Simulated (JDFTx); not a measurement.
# V: equation of state with LDA

Crystal: V.

```
V
1.0
    -1.51435    1.51435    1.51435
     1.51435   -1.51435    1.51435
     1.51435    1.51435   -1.51435
V
1
Cartesian
  0.0000 0.0000 0.0000
```

```
Program             : JDFTx 1.7.0 (patched build)
Task                : equation of state
Functional          : LDA
Potentials or basis : PseudoDojo-SR-LDA-0.4.1-standard
Cutoff              : 1143 eV
Density cutoff      : 4572 eV
k mesh              : 12 × 12 × 12
Occupations         : fermi-dirac, width 0.05 eV
Spin                : collinear spin, ferromagnetic start
Starting moments    : [2.0] μB
```

- Equilibrium volume: 12.51 Å³/atom (rough: see the caveat)
- Bulk modulus: 203 GPa (rough)

Energy against volume, from the lowest point:
```tsv
volume (Å³/atom)	energy (meV/atom)
13.058	0.00
13.336	17.07
13.613	39.92
13.891	68.01
14.169	100.82
14.447	137.91
14.725	178.84
```

Caveat: the minimum lies near or beyond the end of the volumes run.
